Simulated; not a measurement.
**HgBr: how the free axis answers a strain**

HgBr, I4/mmm, a = 4.609 Å, c = 11.178 Å. The structure is a COD entry; whether it is the stable form wasn't checked. The program: PBEsol, PAW, 420 eV, Γ-centred 6×6×4 mesh on 8 atoms, Gaussian smearing 0.02 eV; no spin polarisation. Series: biaxial strain in the a-b plane, c and atoms relaxed; x is the strain in per cent. y is the change of c in per cent of 11.178 Å.

| x (%) | y (%) |
| --- | --- |
| -3.0 | 1.27 |
| -2.0 | 0.80 |
| -1.0 | 0.37 |
| 0.0 | 0.00 |
| 1.0 | ? |
| 2.0 | -0.63 |
| 3.0 | -0.87 |

**Question.** Fit y = c1 x + c2 x² to the other rows, say what c1 measures, and predict the missing y.

**Answer.** Least squares on the rows shown. y = −0.3566 x + 0.02202 x². With no stress along c, c1 = −2C13/C33 = -0.357. At x = 1.0 the fit asked for gives -0.33 %. The run gave -0.34 %, so the fit is 0.01 % too high, a small miss on the scale of the series.

Spin–orbit coupling is left out, which can shift energies with elements as heavy as these.

Time and hardware: 14 of the runs behind this (inputs of 8 atoms) took 20 s to 2.3 min of wall time each (median 57 s), on one thread of Arm Neoverse V1 or Intel Xeon 6975P-C (Granite Rapids). The hosts were shared with other jobs. The program was a development build.
